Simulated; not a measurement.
Space group Pm-3m (No. 221). a = 3.946 Å, b = 3.946 Å, c = 3.946 Å, α = 90.00°, β = 90.00°, γ = 90.00°
| atom | site | symmetry | x | y | z |
| --- | --- | --- | --- | --- | --- |
| Hf | 1a | m-3m | 0.0000 | 0.0000 | 0.0000 |
| Rh | 3c | 4/mm.m | 0.0000 | 0.5000 | 0.5000 |

Equation of state of this HfRh₃ structure (not necessarily the ground state), with shape and atoms relaxed at each volume where symmetry leaves them free. It has no gap at any of these volumes. Computed with DFT PBE, scalar-relativistic, plane waves, PAW.

Plane waves to 420 eV, a k mesh through Γ of 12×12×12 on the computed 4-atom cell and Gaussian smearing (0.10 eV); no spin polarisation.

```json
{"V (Å³/atom)": "13.519", "E − E(largest V) (meV/atom)": "104.30", "P (GPa)": "37.80"}
{"V (Å³/atom)": "13.980", "E − E(largest V) (meV/atom)": "13.50", "P (GPa)": "25.77"}
{"V (Å³/atom)": "14.441", "E − E(largest V) (meV/atom)": "-45.54", "P (GPa)": "15.66"}
{"V (Å³/atom)": "14.902", "E − E(largest V) (meV/atom)": "-77.88", "P (GPa)": "7.15"}
{"V (Å³/atom)": "15.363", "E − E(largest V) (meV/atom)": "-87.75", "P (GPa)": "-0.01"}
{"V (Å³/atom)": "15.824", "E − E(largest V) (meV/atom)": "-78.69", "P (GPa)": "-6.03"}
{"V (Å³/atom)": "16.285", "E − E(largest V) (meV/atom)": "-53.72", "P (GPa)": "-11.10"}
{"V (Å³/atom)": "16.899", "E − E(largest V) (meV/atom)": "0.00", "P (GPa)": "-16.61"}
```

Fit a third-order Birch–Murnaghan equation to E(V).

V0 = 15.36 Å³/atom, B0 = 219 GPa, B0' = 4.7.

Spin-orbit coupling is left out, which matters for the bands of heavy elements.

Wall-clock times with 4 atoms in the input, where recorded: PBE single point (7 runs), 22 to 33 s each; PBE cell relaxation, 2.8 min. They ran on one thread of Intel Xeon at 2.5 GHz (Skylake/Cascade Lake). Launch command: `dft run input.yaml --threads 1 --pin off --max-ram 2560MiB --backend cpu --events-out ev --progress --plain --runs-dir out`. Each time covers all that its run computed. The hosts were shared, so the times are rough. The program was a development build.
